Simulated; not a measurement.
Relaxed (001) slab cut from Ti$_{6}$O (space group P-31m (No. 162)); the slab's formula is Ti6O, its outer planes O (top) and Ti (bottom):

```yaml
crystal:
  lattice:
    - [5.11489, 0.00000, 0.00000]
    - [-2.55745, 4.42963, 0.00000]
    - [0.00000, 0.00000, 28.01157]
  atoms:
    - { symbol: Ti, position: [0.00000, 0.33785, 0.27089] }
    - { symbol: Ti, position: [0.66215, 0.66215, 0.27089] }
    - { symbol: Ti, position: [0.33785, 0.00000, 0.27089] }
    - { symbol: Ti, position: [0.32807, 0.32807, 0.34855] }
    - { symbol: Ti, position: [0.00000, 0.67193, 0.34855] }
    - { symbol: Ti, position: [0.67193, 0.00000, 0.34855] }
    - { symbol: O, position: [0.00000, 0.00000, 0.39361] }
    - { symbol: Ti, position: [0.00000, 0.33162, 0.43759] }
    - { symbol: Ti, position: [0.66838, 0.66838, 0.43759] }
    - { symbol: Ti, position: [0.33162, 0.00000, 0.43759] }
    - { symbol: Ti, position: [0.33133, 0.33133, 0.51890] }
    - { symbol: Ti, position: [0.00000, 0.66867, 0.51890] }
    - { symbol: Ti, position: [0.66867, 0.00000, 0.51890] }
    - { symbol: O, position: [0.00000, 0.00000, 0.56305] }
    - { symbol: Ti, position: [0.00000, 0.32802, 0.60771] }
    - { symbol: Ti, position: [0.67198, 0.67198, 0.60771] }
    - { symbol: Ti, position: [0.32802, 0.00000, 0.60771] }
    - { symbol: Ti, position: [0.32553, 0.32553, 0.68706] }
    - { symbol: Ti, position: [0.00000, 0.67447, 0.68706] }
    - { symbol: Ti, position: [0.67447, 0.00000, 0.68706] }
    - { symbol: O, position: [0.00000, 0.00000, 0.72222] }
```

The calculation used DFT PBE, scalar-relativistic, plane waves, PAW. Cutoff 420 eV; k points 9×9×1 on the computed 21-atom cell (Γ-centred); Gaussian smearing, width 0.10 eV; no spin polarisation. A dipole correction removes the field between periodic images along c.

The potential is the smooth part; its values at the atoms depend on the PAW datasets.

(1) How does the plane-averaged electrostatic potential energy of an electron run along c, counted from the Fermi level?

Spin polarisation was left out, and a magnetic state may lie lower.

Results:

(1)
| z (Å) | V (eV) |
| --- | --- |
| 2.63 | 4.39 |
| 2.92 | 4.39 |
| 3.21 | 4.39 |
| 3.50 | 4.39 |
| 3.79 | 4.38 |
| 4.09 | 4.37 |
| 4.38 | 4.35 |
| 4.67 | 4.31 |
| 4.96 | 4.23 |
| 5.25 | 4.08 |
| 5.54 | 3.79 |
| 5.84 | 3.27 |
| 6.13 | 2.32 |
| 6.42 | 0.67 |
| 6.71 | -2.43 |
| 7.00 | -7.52 |
| 7.29 | -11.50 |
| 7.59 | -12.72 |
| 7.88 | -11.09 |
| 8.17 | -6.92 |
| 8.46 | -2.35 |
| 8.75 | -1.29 |
| 9.05 | -4.58 |
| 9.34 | -9.37 |
| 9.63 | -12.24 |
| 9.92 | -12.30 |
| 10.21 | -9.53 |
| 10.50 | -5.45 |
| 10.80 | -3.03 |
| 11.09 | -2.84 |
| 11.38 | -4.08 |
| 11.67 | -7.61 |
| 11.96 | -11.33 |
| 12.26 | -12.62 |
| 12.55 | -11.08 |
| 12.84 | -6.90 |
| 13.13 | -2.11 |
| 13.42 | -0.54 |
| 13.71 | -2.81 |
| 14.01 | -7.78 |
| 14.30 | -11.56 |
| 14.59 | -12.59 |
| 14.88 | -10.80 |
| 15.17 | -6.88 |
| 15.46 | -3.63 |
| 15.76 | -2.80 |
| 16.05 | -3.30 |
| 16.34 | -6.23 |
| 16.63 | -10.29 |
| 16.92 | -12.52 |
| 17.22 | -11.89 |
| 17.51 | -8.47 |
| 17.80 | -3.53 |
| 18.09 | -0.85 |
| 18.38 | -2.35 |
| 18.67 | -7.14 |
| 18.97 | -11.29 |
| 19.26 | -12.85 |
| 19.55 | -11.77 |
| 19.84 | -9.04 |
| 20.13 | -5.05 |
| 20.43 | -1.88 |
| 20.72 | 0.93 |
| 21.01 | 2.89 |
| 21.30 | 3.51 |
| 21.59 | 3.77 |
| 21.88 | 3.89 |
| 22.18 | 3.94 |
| 22.47 | 3.96 |
| 22.76 | 3.97 |
| 23.05 | 3.98 |
| 23.34 | 3.98 |
| 23.63 | 3.98 |
| 23.93 | 3.98 |
| 24.22 | 3.98 |
| 24.51 | 3.98 |
| 24.80 | 3.98 |
| 25.09 | 3.98 |

The vacuum level lies 3.98 eV (top face) and 4.39 eV (bottom face) above the Fermi level.

Cost: 1 run of about 8.4 core-minutes, on Intel Xeon Platinum 8488C (Sapphire Rapids) (shared hosts).